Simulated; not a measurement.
# CrWN2 (R3m): a series of runs, part 2 of 2

The steps go on from the part before.

**3. Phonons, PBEsol, collinear spin, ferromagnetic start**

File input.yaml:

```yaml
crystal:
  lattice:
    - [1.4284568561, 0.8247199504, 5.3295469576]
    - [-1.4284568561, 0.8247199504, 5.3295469576]
    - [0.0, -1.6494399008, 5.3295469576]
  atoms:
    - { symbol: W, position: [0.001612, 0.001612, 0.001612] }
    - { symbol: Cr, position: [0.167906, 0.167906, 0.167906], spin: 3.0 }
    - { symbol: "N", position: [0.752632, 0.752632, 0.752632] }
    - { symbol: "N", position: [0.583049, 0.583049, 0.583049] }
hamiltonian:
  xc: pbesol
  pseudopotentials: { kind: paw }
magnetization:
  spin_polarized: true
kpoints:
  mp_grid: { grid: [10, 10, 10] }
scf:
  occupations: { method: fermi_dirac, width: 0.05 }
phonons:
  method: dfpt
```

Potentials or basis: built-in PAW.

Launch:

```
dft run input.yaml --threads 2 --pin off --max-ram 5632MiB --backend cpu --events-out ev --progress --plain --runs-dir out
```

The program printed:

```text
Warning: RAYON_NUM_THREADS=2 ignored (pool sized by the plan → 2); use --threads N
Engine: dft, x86_64-unknown-linux-gnu
Pseudopotentials: kind: paw
Pseudopotential: W, paw, valence charge 14, recommended cutoff 420 eV (normal), W.paw
Pseudopotential: Cr, paw, valence charge 14, recommended cutoff 420 eV (normal), Cr.paw
Pseudopotential: N, paw, valence charge 5, recommended cutoff 420 eV (normal), N.paw
Functional definition: PBEsol
  exchange = pbesol_x
  correlation = pbesol_c
Crystal: 4 atoms, lattice volume = 37.672 Å³
Basis set: ecut = 420 eV, 749 PW (Γ), exchange–correlation on 80×80×80 points (8 copies of the dense FFT grid, shifted against one another)
Bands: 25, of which v1, the nominal top of the filled ones, is band 19 counted from 1 (18 counted from 0)
Symmetry: 6 space group operations
Space group: R3m (ITA 160), of the structure as read, at distance tolerance 3.4e-5 Å
Magnetic group: BNS 160.65 (UNI 1295), of the structure as read, at distance tolerance 3.4e-5 Å
k-points: 116 of 1000 (time reversal used)
Non-local potential: W, projectors of the file, l = 0: 3, l = 1: 2, l = 2: 2, l = 3: 1
Non-local potential: Cr, projectors of the file, l = 0: 3, l = 1: 2, l = 2: 3, l = 3: 1
[... 41 lines left out ...]
Entropy (-TS):   -0.023977 eV (-5.994 meV/atom)
Fermi energy:    20.453048 eV
--- Per-component energies (eV) ---
  E_band       = -172.589629
  E_kinetic    = 1058.427383
  E_local      = -2093.752983  (includes V_loc(G=0)·N_el)
  E_nonlocal   = 175.230477
  E_hartree    = 831.242674
  E_xc         = -523.891117
  E_vxc        = -569.622642  (∫ρ·V_xc dr)
  E_paw        = -9849.029035  (= ΣΔE_a)
  E_vpaw       = -405.357609  (= ΣTr[D̂ρ^β])
  E_aug_tail   = 0.000432  (compensation charges beyond the density's cutoff)
  E_ewald      = -3963.174708
  E_core_change = 0.437989  (= ΣΔE_core)
  E_smearing   = -0.023977  (= −TS)
  E_closure    = 0.000000  (closes the sum)
  Σ components = -14364.532865   (vs F -14364.532865, Δ=0.00e0)
--- Band table (eV; the first three rows and the last of 564) ---
  k-point 0 ↑: bands = ["-55.1019", "-52.1958", "-23.7457", "-23.5634", "-23.5634", "-19.6106", "-18.9158", "-18.9158", "1.7247", "4.4462", "10.2383", "15.2135", "15.2135", "15.2284", "15.2284", "16.2260", "17.1783", "18.9817", "18.9817", "20.2205", "20.2205", "20.7838", "21.7072", "21.7072", "23.4440"]
  k-point 1 ↑: bands = ["-55.0948", "-52.1926", "-23.7406", "-23.5880", "-23.5690", "-19.5935", "-19.0138", "-18.9373", "1.9371", "4.4008", "10.5271", "14.6596", "15.0256", "15.0588", "15.4494", "16.2494", "16.7704", "18.8072", "19.0377", "19.9749", "20.4979", "20.8711", "21.7890", "21.9799", "23.2895"]
  k-point 2 ↑: bands = ["-55.0764", "-52.1843", "-23.7272", "-23.6521", "-23.5838", "-19.5483", "-19.2641", "-18.9933", "2.5135", "4.2870", "11.2151", "13.5994", "14.4347", "14.8698", "15.6727", "15.6787", "16.8163", "18.3087", "19.2767", "19.8127", "20.2465", "21.3784", "22.2591", "22.5371", "23.4233"]
  k-point 281 ↓: bands = ["-55.0799", "-50.6761", "-22.4881", "-21.9509", "-21.9509", "-19.6013", "-18.8850", "-18.8850", "2.4486", "3.4017", "12.0628", "13.8658", "14.6737", "14.6737", "16.5273", "16.5273", "19.0664", "19.1976", "19.1976", "20.4850", "20.4850", "20.5622", "22.9795", "22.9795", "23.8635"]
--- Phonons (Γ-DFPT): 8 representative perturbations + reference, on 282 of 1000 k-points (Σ response iterations 25) ---
  k mesh reduced under 2 symmetry operations, with k and −k counted as one. Each operation leaves every solved perturbation unchanged. A smaller set is not used because it would not reduce the number of displacements times k-points to solve
  ASR residual: 7.662e-4 → 0.000e0 eV/Å²; symmetrization residual: 1.607e-5 eV/Å²
  ASR residual per site (eV/Å²): 2.78e-4 7.66e-4 5.22e-5 8.28e-5
  Γ frequencies (cm⁻¹): 0.00 0.00 0.00 170.68 170.68 205.37 395.01 395.01 438.31 483.80 483.80 588.54
  non-analytic LO–TO correction: not included (Born effective charges unavailable; polar crystals: no LO–TO splitting at Γ)
```

second_order_force_constants.tsv:

```text
# format = dft-second-order-force-constants/2
[... 37 lines left out ...]
1	1	0	0	0	1	5.038762159642439e0	-1.0518145402946822e-30	-7.765809519741443e-25	-1.0518145402946825e-30	5.038762159642437e0	1.1390887677591788e-15	-7.765809519741435e-25	1.1390887677591788e-15	7.828461670865846e0
[... 8 lines left out ...]
3	2	0	0	0	2	-1.3019895885860264e0	-1.0271626370065221e-33	8.341040949692742e-25	-2.3624740651150097e-32	-1.3019895885860255e0	-7.702175998753645e-16	-3.806238701635043e-25	-7.702176364737983e-16	-4.880415556720207e0
3	3	0	0	0	3	7.7928989295132425e0	-2.0132387685327904e-31	-6.0852856364320665e-24	-2.0132387685327895e-31	7.792898929513239e0	2.0586344888059423e-15	-6.085285636432067e-24	2.058634488805942e-15	1.3890433089779288e1
```

Run time: 9.4 min. Hardware: 2 threads of AMD EPYC 7R43 (Zen 3), shared host; peak memory 1.7 GiB.

What came out:

| Item | Value |
| --- | --- |
| Free energy | -14364.5329 eV |
| Band gap on the k mesh | none (metal or under the smearing width) |
| Net moment | 1.54 μB per cell |
| Absolute moment | 1.60 μB per cell |
| Site moments | W +0.03; Cr +1.29; N -0.01, +0.01 μB |
| Highest phonon frequency at Γ | 589 cm⁻¹ |

Levels at points of the mesh, in eV from the Fermi level:
Spin up:
| k point | band 16 | band 17 | band 18 | band 19 | band 20 | band 21 | band 22 | band 23 | band 24 | band 25 |
| --- | --- | --- | --- | --- | --- | --- | --- | --- | --- | --- |
| (0.00, 0.00, 0.00) | -4.23 | -3.27 | -1.47 | -1.47 | -0.23 | -0.23 | 0.33 | 1.25 | 1.25 | 2.99 |
| (0.00, 0.00, -0.50) | -5.14 | -2.87 | -2.46 | -0.07 | 0.32 | 1.19 | 1.87 | 2.80 | 3.45 | 3.96 |
| (0.00, -0.50, 0.00) | -5.14 | -2.87 | -2.46 | -0.07 | 0.32 | 1.19 | 1.87 | 2.80 | 3.45 | 3.96 |
| (0.00, -0.50, -0.50) | -4.38 | -3.87 | -1.25 | -0.13 | 0.02 | 0.16 | 2.08 | 2.85 | 3.14 | 3.44 |
| (-0.50, -0.50, 0.00) | -4.38 | -3.87 | -1.25 | -0.13 | 0.02 | 0.16 | 2.08 | 2.85 | 3.14 | 3.44 |
| (-0.50, -0.50, -0.50) | -3.97 | -1.99 | -1.99 | -1.73 | -1.20 | -1.20 | -0.48 | 2.31 | 2.31 | 3.10 |
Spin down:
```
              k point  band 16  band 17  band 18  band 19  band 20  band 21
   (0.00, 0.00, 0.00)    -3.78    -3.27    -0.07    -0.07     0.46     0.46
  (0.00, 0.00, -0.50)    -4.87    -2.68    -1.48     1.63     1.65     1.92
  (0.00, -0.50, 0.00)    -4.87    -2.68    -1.48     1.63     1.65     1.92
 (0.00, -0.50, -0.50)    -3.92    -3.83    -0.39     0.76     1.32     1.69
 (-0.50, -0.50, 0.00)    -3.92    -3.83    -0.39     0.76     1.32     1.69
(-0.50, -0.50, -0.50)    -3.93    -1.39    -1.26    -1.26     0.03     0.03
```

Phonon frequencies in cm⁻¹ (negative: imaginary):
```csv
q point,frequencies
"(0.000, 0.000, 0.000)",0 0 0 171 171 205 395 395 438 484 484 589
```

Caveat: a cell with one magnetic atom can't hold antiferromagnetic order, which such compounds often take; the PAW data sets come from PBE, with cores solved anew for the run's functional, which leaves a small shift of forces and pressure. With open d or f shells a metallic result of PBEsol can be an artefact of self-interaction; +U or a hybrid may open a gap.
